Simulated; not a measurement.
Trial structures of Ge2Sb2Te5

Ge2Sb2Te5 was placed in 4 structures, taken from a database of computed structures, borrowed from other compounds or built from prototypes, and relaxed with PBEsol and then r2SCAN+rVV10 in a PAW code, symmetry kept. Energies are static, from a final single point; gaps are the least over its mesh and special points. Computed values for non-magnetic cells; some structures come from databases, others from prototypes and may be hypothetical.

| start | ends in | volume (Å³/atom) | energy, r2SCAN+rVV10 (meV/atom) | gap, r2SCAN+rVV10 (eV) | shaken (PBEsol) |
| --- | --- | --- | --- | --- | --- |
| database cell P-3m1 (9 atoms) | P-3m1 | 30.01 | 0 | 0.39 | not tested |
| Ge2Bi2Te5 type (No. 160) | R3m | 30.50 | 6 | 0.25 | not tested |
| database cell Cm (9 atoms) | Cm | 30.97 | 40 | 0.32 | not tested |
| Rb2Hf2O5 type (No. 123) | P4/mmm | 36.39 | 609 | metal | not tested |

Energies count from the lowest cell; the last column tells what a randomly displaced small cell does when relaxed without symmetry, which tests only the distortions that fit it.

The two lowest cells, from database cell P-3m1 (9 atoms) and Ge2Bi2Te5 type (No. 160), differ by 6 meV an atom, too little for a functional to decide. Other structures, not tried here, could lie lower.

The cells in order of energy (the first three):
- database cell P-3m1 (9 atoms): P-3m1, 30.01 Å³ an atom. Ge is surrounded by 6 Te at 2.96–2.99 Å; Sb is surrounded by 6 Te at 2.98–3.18 Å; Te is surrounded by 6 Ge at 2.99 Å; Te is surrounded by 3 Ge at 2.96 Å and 3 Sb at 3.18 Å; Te is surrounded by 3 Sb at 2.98 Å.
- Ge2Bi2Te5 type (No. 160): R3m, 30.50 Å³ an atom. Ge has 3 Te at 2.80 Å; Ge has 3 Te at 2.81 Å; Sb has 6 Te at 3.00–3.13 Å; Sb has 6 Te at 2.97–3.18 Å; Te has 6 Sb at 3.13–3.18 Å; Te has 3 Ge at 2.81 Å; Te has 3 Sb at 3.00 Å; Te has 3 Sb at 2.97 Å (further sites aren't listed).
- database cell Cm (9 atoms): Cm, 30.97 Å³ an atom. Around Ge lie 4 Te at 2.72–3.04 Å; around Ge lie 4 Te at 2.74–3.05 Å; around Sb lie 6 Te at 2.84–3.32 Å; around Sb lie 6 Te at 2.93–3.25 Å; around Te lie 1 Ge at 2.80 Å and 3 Sb at 3.03–3.21 Å; around Te lie 1 Ge at 2.72 Å and 2 Sb at 2.84–3.25 Å; around Te lie 3 Ge at 2.74–3.04 Å and 2 Sb at 3.08–3.32 Å; around Te lie 2 Sb at 2.95–3.02 Å and 2 Ge at 3.05 Å (further sites aren't listed).

The lowest symmetric cell:
```xyz
9
Lattice="4.2433 0.0000 0.0000 -2.1216 3.6748 0.0000 0.0000 0.0000 17.3235" Properties=species:S:1:pos:R:3 pbc="T T T"
Ge    0.0000    2.4499   15.6086
Ge    2.1216    1.2249    1.7149
Sb    0.0000    0.0000   11.9217
Sb    0.0000    0.0000    5.4018
Te    0.0000    0.0000    0.0000
Te    2.1216    1.2249   13.9504
Te    0.0000    2.4499    3.3731
Te    0.0000    2.4499   10.2210
Te    2.1216    1.2249    7.1026
```

Spin-orbit coupling is left out, which matters wherever the heavy atoms make up the band edges.

Wall time of the runs with 9 atoms in the input: r2SCAN+rVV10 single point (4 runs), 36 s to 1.8 min each; PBEsol relaxation (4 runs), 27 s to 2.7 min each; r2SCAN+rVV10 relaxation (4 runs), 92 s to 7.3 min each. They ran on 4 threads of Arm Neoverse V1 or Arm Neoverse V2. Launch command: `dft run input.yaml --threads 4 --pin off --max-ram 4608MiB --backend cpu --events-out ev --progress --plain --runs-dir out`. Each time covers all that its run computed. The hosts were shared, and the program was a development build.
